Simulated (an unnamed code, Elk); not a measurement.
# MgSe: how strain makes field gradients

```xyz
2
Lattice="0.0000 2.7337 2.7337 2.7337 0.0000 2.7337 2.7337 2.7337 0.0000" Properties=species:S:1:pos:R:3 pbc="T T T"
Mg    0.0000    0.0000    0.0000
Se    2.7337    2.7337    2.7337
```

Atoms are numbered in the order listed.

Structure from Materials Project entry mp-10760 (possibly hypothetical), not relaxed further.

All numbers below come from DFT, PBE, all-electron APW+lo, Dirac cores, scalar-relativistic bands in Elk 11.2.3 with local patches.

Sampling and basis: a Γ-centred 8×8×8 k mesh, Fermi–Dirac smearing of 0.0136 eV, R·Kmax = 8 on the mean sphere radius, lmax = 10, no spin polarisation; local orbitals for empty d or f shells were added to the species files; the unnamed code's LAPW agrees with Elk's plain run of this crystal within 0.15 eV in the gap (where the two part, Elk's levels and gaps are left out).

The strain is applied along the Cartesian axes of the cell as listed (the other components stay zero). Fractional coordinates are held (clamped ions).

The columns are Cartesian components of the electric field gradient at the nuclei, in 10²¹ V/m².

Only quantities that a quadratic follows smoothly over the whole series are listed; rougher ones are left out.

```csv
εzz,Vzz at Mg1,Vzz at Se2
-0.0300,-0.51,-0.53
-0.0100,-0.16,-0.13
0.0000,0.00,0.00
0.0200,0.30,0.21
0.0300,0.45,0.26
```

(1) Fit the series and give the gradient–strain slopes.

(2) One run, at εzz = -0.0200, is withheld. Predict its row.

Answers

(1) Least-squares fits y = p0 + p1 x + p2 x² to the rows give Vzz at Mg1: p1 = 15.9, p2 = -34; Vzz at Se2: p1 = 13.1, p2 = -160. The slopes p1 are in 10²¹ V/m² per unit strain, for clamped ions.

(2) The fits give -0.33, -0.32; the run gave -0.33, -0.31.

Wall-clock times with 2 atoms in the input: unnamed code, 7.8 s on one thread (processor not recorded). The unnamed code was a development build.
